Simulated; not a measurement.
A plane-wave DFT run (scalar-relativistic PAW potentials unless the input names others): input and command.

```yaml
crystal:
  lattice:
    - [4.1747317272, 0.0, 0.0]
    - [0.0, 4.1747317272, 0.0]
    - [0.0, 0.0, 5.0191591852]
  atoms:
    - { symbol: Al, position: [0.5, 0.5, 0.5] }
    - { symbol: Ga, position: [0.0, 0.0, 0.0] }
    - { symbol: P, position: [0.0, 0.5, 0.2503912] }
    - { symbol: P, position: [0.5, 0.0, 0.7496088] }
basis:
  ecutwfc: 420
kpoints:
  mp_grid: { grid: [8, 8, 6] }
hamiltonian:
  xc: pbe
scf:
  occupations: { method: gaussian, width: 0.05 }
  mixing: { preconditioner: ldos }
output:
  forces: true
  eigenvalues: true
  stress: true
```

```bash
dft run input.yaml --threads 1 --pin off --max-ram 2560MiB --backend cpu --events-out ev --progress --plain --runs-dir out
```

Abridged log:
```
Basis set: ecut = 420 eV, 1689 PW (Γ), exchange–correlation on 60×60×72 points (8 copies of the dense FFT grid, shifted against one another)
Bands: 17, of which v1, the nominal top of the filled ones, is band 13 counted from 1 (12 counted from 0)
Symmetry: 8 space group operations
k-points: 60 of 384 (time reversal used)
SCF iter   1: F=—  HF=-5833.681050 eV  |F-HF|=—  |Δ(HF+E_count)|=         —  Δρ=1.13e-3  dr2=1.97e-3  ethr=1.77e-3  ⟨swp⟩=6.8  Hψ=6300  notcnv=0
SCF iter   2: F=—  HF=-5833.680368 eV  |F-HF|=—  |Δ(HF+E_count)|=   6.82e-4  Δρ=1.35e-3  dr2=3.31e-3  ethr=7.59e-6  ⟨swp⟩=3.0  Hψ=2631  notcnv=0
SCF iter   3: F=—  HF=-5833.679135 eV  |F-HF|=—  |Δ(HF+E_count)|=   1.23e-3  Δρ=1.54e-4  dr2=4.30e-5  ethr=7.59e-6  ⟨swp⟩=2.0  Hψ=1800  notcnv=0
SCF iter   4: F=—  HF=-5833.679155 eV  |F-HF|=—  |Δ(HF+E_count)|=   1.98e-5  Δρ=6.98e-5  dr2=5.23e-6  ethr=1.65e-7  ⟨swp⟩=2.1  Hψ=1810  notcnv=0
SCF iter   5: F=—  HF=-5833.679153 eV  |F-HF|=—  |Δ(HF+E_count)|=   1.62e-6  Δρ=1.38e-5  dr2=3.85e-7  ethr=2.01e-8  ⟨swp⟩=2.0  Hψ=1804  notcnv=0
SCF iter   6: F=-5833.679153 eV  HF=-5833.679153 eV  |F-HF|=4.21e-8  |Δ(HF+E_count)|=   1.15e-7  Δρ=4.78e-6  dr2=2.39e-8  ethr=3.85e-10  ⟨swp⟩=7.4  Hψ=5107  notcnv=0
SCF 1 converged in 6 iterations: F = -5833.679153 eV  dr2 = 2.39e-8
SCF converged after 6 iterations
Free energy (F): -5833.679153 eV
Harris-Foulkes:  -5833.679153 eV  (|F-HF|=4.21e-8)
Internal energy: -5833.679153 eV  (E = F + TS)
E sigma→0 (E₀):  -5833.679153 eV
Fermi energy:    5.943820 eV
--- Forces (eV/Å), atoms counted from 1 ---
  atom   1  Al     0.00000000     0.00000000     0.00000000
  atom   2  Ga     0.00000000     0.00000000     0.00000000
  atom   3  P      0.00000000     0.00000000     0.20162187
  atom   4  P      0.00000000     0.00000000    -0.20162187
--- Stress (GPa, compression-positive) ---
       -6.680116       0.000000       0.000000
        0.000000      -6.680116       0.000000
        0.000000       0.000000       1.577887
  P = ⅓ Tr σ = -3.9274 GPa (-39.274 kbar)
```

Apart from outputs and empty bands, the input differs from a reference run on usual settings in scf.mixing.preconditioner: not typed → "ldos". The reference, at the same geometry (not necessarily relaxed), gave pressure -3.93 GPa, largest force 0.202 eV/Å, gap on the mesh 0.59 eV. This run converged in 6 SCF iterations (reference: 6) with an energy at zero smearing within 0.01 meV/atom of the reference's, pressure -3.93 GPa, largest force 0.202 eV/Å, gap on the mesh 0.59 eV.

The run took 19 s on 1 thread of Intel(R) Xeon(R) Processor @ 2.50GHz (Skylake/Cascade Lake) (shared host), peak memory 0.38 GiB.